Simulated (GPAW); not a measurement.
# GaAs (P6_3mc) in GPAW: dielectric tensor with GLLB-SC

Aim: the dielectric tensor of GaAs with GLLB-SC.

All numbers are computed with GPAW 26.7.0; they aren't measurements. Logs are shortened: lines on timing, memory, paths and dates and some standing lists are left out, and cuts for length are marked. The log counts tension as positive stress, the text compression.

### Step 1. The crystal as given

The structure is hexagonal, space group P6_3mc (No. 186). The conventional cell has a = 3.994 Å, b = 3.994 Å, c = 6.586 Å, α = 90.00°, β = 90.00°, γ = 120.00°. As (site symmetry 3m) is surrounded by 4 Ga at 2.45 to 2.46 Å. Ga (site symmetry 3m) is surrounded by 4 As at 2.45 to 2.46 Å.

Measurements of this composition are mostly on another form, of space group No. 216.

### Step 2. Dielectric tensor, GLLB-SC

File run.py:

```python
import numpy as np
from ase import Atoms
from ase.dft.bandgap import bandgap
from ase.io import write
from gpaw import GPAW, PW
from gpaw.response.df import DielectricFunction

atoms = Atoms(['As', 'As', 'Ga', 'Ga'],
              cell=[[3.9935904432, 0.0, 0.0],
                    [-1.9967952216, 3.4585507761, 0.0],
                    [0.0, 0.0, 6.58610919]],
              scaled_positions=[[0.6666666667, 0.3333333333, 0.8740159],
                                [0.3333333333, 0.6666666667, 0.3740159],
                                [0.6666666667, 0.3333333333, 0.4999841],
                                [0.3333333333, 0.6666666667, 0.9999841]],
              pbc=True)

calc = GPAW(mode=PW(500),
            xc='GLLBSC',
            kpts={'size': (6, 6, 4), 'gamma': True},
            occupations={'name': 'fermi-dirac', 'width': 0.001},
            nbands=18,
            convergence={'density': 1e-06},
            maxiter=150,
            txt='gpaw.txt')
atoms.calc = calc
energy = atoms.get_potential_energy()
calc.write('gs.gpw')
write('result.traj', atoms)
print('Fermi level:', round(calc.get_fermi_level(), 4), 'eV')
print(f'Gap: {bandgap(calc)[0]:.4f} eV, direct: {bandgap(calc, direct=True)[0]:.4f} eV')

for size in [(10, 10, 5)]:
    name = 'x'.join(str(n) for n in size)
    dense = calc.fixed_density(kpts={'size': size, 'gamma': True},
                               nbands=54, convergence={'bands': 48, 'eigenstates': 1e-7},
                               update_fermi_level=True, txt=f'dense-{name}.txt')
    dense.write(f'{name}.gpw', mode='all')
    df = DielectricFunction(f'{name}.gpw', frequencies=np.array([0.0]), hilbert=False, eta=0.001,
                            ecut=80, nbands=48, intraband=False, txt=f'df-{name}.txt')
    for xc in ['RPA']:
        for direction in ['x', 'y', 'z', [0, 1, 1], [1, 0, 1], [1, 1, 0]]:
            e0, e = df.get_macroscopic_dielectric_constant(xc=xc, direction=direction)
            print(f'{name} {xc} {direction}: {e0:.4f} without, {e:.4f} with local fields')
```

Potentials or basis: the program's PAW data sets (release 1.2.1) made for this functional, pw.

Command:

```bash
$ OMP_NUM_THREADS=1 python run.py
```

gpaw.txt:

```text
___ ___ ___ _ _ _
 |   |   |_  | | | |
 | | | | | . | | | |
 |__ |  _|___|_____|  26.7.0
 |___|_|

Input parameters:
  convergence: {density: 1e-06}
  kpts: {gamma: True,
         size: (6, 6, 4)}
  maxiter: 150
  mode: {ecut: 500.0,
         name: pw}
  nbands: 18
  occupations: {name: fermi-dirac,
                width: 0.001}
  xc: GLLBSC

System changes: positions, numbers, cell, pbc, initial_charges, initial_magmoms

Initialize ...

species:
  As:
    name:    Arsenic
    Z:       33.0
    valence: 5
    core:    28
    charge:  0.0  # [|e|]
    compensation charges:
      type: gauss
      rc: 0.33  # [Å]
      lmax: 2
    cutoffs:
      filter: 1.87  # [Å]
      core: 2.96  # [Å]
    projectors
    | kind |    occ | energy [eV] | rcut [Å] |
    |------|--------|-------------|----------|
    |   4s |  2.000 |     -16.478 |    1.058 |
    |   4p |  3.000 |      -7.456 |    1.058 |
    |    s |        |      10.734 |    1.058 |
    |    p |        |      19.755 |    1.058 |
    |    d |        |       0.000 |    1.058 |

    Using partial waves for As as LCAO basis

  Ga:
    name:    Gallium
    Z:       31.0
    valence: 3
    core:    28
    charge:  0.0  # [|e|]
    compensation charges:
      type: gauss
      rc: 0.37  # [Å]
      lmax: 2
    cutoffs:
      filter: 2.06  # [Å]
      core: 4.02  # [Å]
    projectors
    | kind |    occ | energy [eV] | rcut [Å] |
    |------|--------|-------------|----------|
    |   4s |  2.000 |      -9.380 |    1.164 |
    |   4p |  1.000 |      -3.146 |    1.164 |
    |    s |        |      17.831 |    1.164 |
    |    p |        |      24.065 |    1.164 |
    |    d |        |       0.000 |    1.164 |

    Using partial waves for Ga as LCAO basis

Reference energy: -228605.119447  # eV

Spin-paired calculation

Convergence criteria:
 Maximum [total energy] change in last 3 cyles: 0.0005 eV / valence electron
 Maximum integral of absolute [dens]ity change: 1e-06 electrons / valence electron
 Maximum integral of absolute [eigenst]ate change: 4e-08 eV^2 / valence electron
 Maximum number of scf [iter]ations: 150
 (Square brackets indicate name in SCF output, whereas a 'c' in
 the SCF output indicates the quantity has converged.)

Symmetries present (total): 6

  ( 1  1  0)  ( 1  0  0)  ( 0  1  0)  ( 0 -1  0)  (-1  0  0)  (-1 -1  0)
  ( 0 -1  0)  ( 0  1  0)  (-1 -1  0)  (-1  0  0)  ( 1  1  0)  ( 1  0  0)
  ( 0  0  1)  ( 0  0  1)  ( 0  0  1)  ( 0  0  1)  ( 0  0  1)  ( 0  0  1)

144 k-points: 6 x 6 x 4 Monkhorst-Pack grid + [1/12,1/12,1/8]
24 k-points in the irreducible part of the Brillouin zone
       k-points in crystal coordinates                weights
   0:     0.00000000    0.00000000    0.00000000          1/144
   1:     0.00000000    0.00000000    0.25000000          2/144
   2:     0.00000000    0.00000000    0.50000000          1/144
   3:     0.16666667    0.00000000   -0.25000000          6/144
   4:     0.16666667    0.00000000    0.00000000          6/144
   5:     0.16666667    0.00000000    0.25000000          6/144
   6:     0.16666667    0.00000000    0.50000000          6/144
   7:     0.33333333   -0.16666667    0.00000000          6/144
   8:     0.33333333   -0.16666667    0.25000000         12/144
   9:     0.33333333   -0.16666667    0.50000000          6/144
          ...
  23:     0.50000000    0.50000000    0.50000000          3/144

Wave functions: Plane wave expansion
  Cutoff energy: 500.000 eV
  Number of coefficients (min, max): 2293, 2364
  Pulay-stress correction: 0.000000 eV/Ang^3 (de/decut=0.000000)
  Using FFTW library
  ScaLapack parameters: grid=1x1, blocksize=None
  Wavefunction extrapolation:
    Improved wavefunction reuse through dual PAW basis

Occupation numbers: Fermi-Dirac:
  width: 0.0010  # eV

Eigensolver
   Davidson(niter=2)

Densities:
  Coarse grid: 21*21*35 grid
  Fine grid: 42*42*70 grid
  Total Charge: 0.000000

Density mixing:
  Method: separate
  Backend: msr1
  Linear mixing parameter: 0.05
  old densities: 10
  Width of damping distribution: 1.1
  Damping of long wavelength oscillations: 20

Hamiltonian:
  XC and Coulomb potentials evaluated on a 42*42*70 grid
  Using the GLLBSC Exchange-Correlation functional
  External potential:
    NoExternalPotential

XC parameters: GLLBSC functional being used consists of
  -----------------------------------------------------------------------
  | Weight | Module     | Description                                   |
  -----------------------------------------------------------------------
  |  1.000 | SCREENING  | GGA_X_PBE_SOL with 2 nearest neighbor stencil |
  |  1.000 | RESPONSE   | eps=0.0500 eV                                 |
  |  1.000 | XC         | GGA_C_PBE_SOL with 2 nearest neighbor stencil |
  -----------------------------------------------------------------------

Number of atoms: 4
Number of atomic orbitals: 16
Number of bands in calculation: 18
Number of valence electrons: 16
Bands to converge: occupied

... initialized

Initializing position-dependent things.

Density initialized from atomic densities
Creating initial wave functions:
  16 bands from LCAO basis set
  2 bands from random numbers

        Ga
            As

            Ga
        As

Atomic positions and initial magnetic moments

Positions:
   0 As     1.996795    1.152850    5.756364    ( 0.0000,  0.0000,  0.0000)
   1 As    -0.000000    2.305701    2.463310    ( 0.0000,  0.0000,  0.0000)
   2 Ga     1.996795    1.152850    3.292950    ( 0.0000,  0.0000,  0.0000)
   3 Ga    -0.000000    2.305701    6.586004    ( 0.0000,  0.0000,  0.0000)

Unit cell:
           periodic     x           y           z      points  spacing
  1. axis:    yes    3.993590    0.000000    0.000000    21     0.1647
  2. axis:    yes   -1.996795    3.458551    0.000000    21     0.1647
  3. axis:    yes    0.000000    0.000000    6.586109    35     0.1882

  Lengths:   3.993590   3.993590   6.586109
  Angles:   90.000000  90.000000 120.000000

Effective grid spacing dv^(1/3) = 0.1806

iter:   1   -16.847482
iter:   2   -17.741548   -1.38  -0.78
iter:   3   -17.124306   -1.34  -0.77
iter:   4   -17.366912   -2.55  -1.02
iter:   5   -17.670912   -2.16  -1.03
iter:   6   -17.580945   -3.20  -1.61
iter:   7   -17.570605   -3.63  -1.53
iter:   8   -17.609012   -3.16  -1.69
iter:   9   -17.588973   -4.86  -2.66
iter:  10   -17.584019   -5.27  -2.55
iter:  11   -17.585379c  -5.83  -3.14
iter:  12   -17.584615c  -7.15  -4.07
iter:  13   -17.584309c  -8.15c -4.39
iter:  14   -17.584330c  -9.25c -5.22
iter:  15   -17.584332c  -9.70c -5.37
iter:  16   -17.584338c -10.94c -5.38
iter:  17   -17.584338c -11.27c -5.90
iter:  18   -17.584339c -12.61c -6.19c

Converged after 18 iterations.

Dipole moment: (0.000000, -0.000000, 3.739553) |e|*Ang

Energy contributions relative to reference atoms: (reference = -228605.119447)

Kinetic:        +88.098258
Potential:      -79.156310
External:        +0.000000
XC:             -27.041244
Entropy (-ST):   -0.000000
Local:           +0.514958
SIC:             +0.000000
--------------------------
Free energy:    -17.584339
Extrapolated:   -17.584339

GLLBSC response reference energy: 4.26630 eV (from HOMO)

Showing only first 2 kpts
 Kpt  Band  Eigenvalues  Occupancy
  0     6      4.26625    2.00000
  0     7      4.26630    2.00000
  0     8      5.00981    0.00000
  0     9      5.18865    0.00000

  1     6      4.04262    2.00000
  1     7      4.04265    2.00000
  1     8      5.38550    0.00000
  1     9      6.22821    0.00000

Fermi level: 4.72099

Gap: 0.744 eV
Transition (v -> c):
  (s=0, k=0, n=7, [0.00, 0.00, 0.00]) -> (s=0, k=0, n=8, [0.00, 0.00, 0.00])
No difference between direct/indirect transitions
Writing to gs.gpw (mode='')
```

df-10x10x5.txt:

```text
FrequencyGridDescriptor(from 0.000 to 0.000 eV, 1 points)
FrequencyGridDescriptor(from 0.000 to 0.000 eV, 1 points)

Calculating chi0 body with:
    Ground state adapter containing:
    Number of spins: 1
    Number of kpoints: 500
    Number of irreducible kpoints: 58
    Number of completely occupied states: 8
    Number of partially occupied states: 8

    Linear response parametrization:
    q_c: [0.0, 0.0, 0.0]
    Number of frequency points: 1
    Planewave cutoff: 80.0
    Number of bands: 48
    Number of planewaves: 135
    Broadening (eta): 0.001

Integrating chi0 body.

Symmetries of q_c:
    Direct symmetries (Uq -> q): 6
    Indirect symmetries (TUq -> q): 6
In total 12 allowed symmetries.

Integral kind: response function

Calculating chi0 optical extensions with:
    Ground state adapter containing:
    Number of spins: 1
    Number of kpoints: 500
    Number of irreducible kpoints: 58
    Number of completely occupied states: 8
    Number of partially occupied states: 8

    Linear response parametrization:
    Number of frequency points: 1
    Planewave cutoff: 80.0
    Number of bands: 48
    Number of planewaves: 135
    Broadening (eta): 0.001
Integrating chi0 head and wings.

Symmetries of q_c:
    Direct symmetries (Uq -> q): 6
    Indirect symmetries (TUq -> q): 6
In total 12 allowed symmetries.

Integral kind: response function wings

Finished calculating chi0
```

Wall time 3.7 min (1 thread of Arm Neoverse V1, shared host); peak memory 0.44 GiB.

What came out:

| Quantity | Value |
| --- | --- |
| Band gap on the k mesh, Kohn-Sham part alone | 0.74 eV, direct |
| Electronic dielectric tensor (diagonal) | 12.59, 12.59, 12.17 |

Electronic dielectric tensor:
```
12.59  0.00  0.00
 0.00 12.59  0.00
 0.00  0.00 12.17
```

Caveat: a model potential gives levels but no total energy; the long-wavelength limit can be off by a per cent or two; response on these states lacks terms of the Hamiltonian; an odd mesh through Γ misses points on the zone boundary, where band edges often lie.
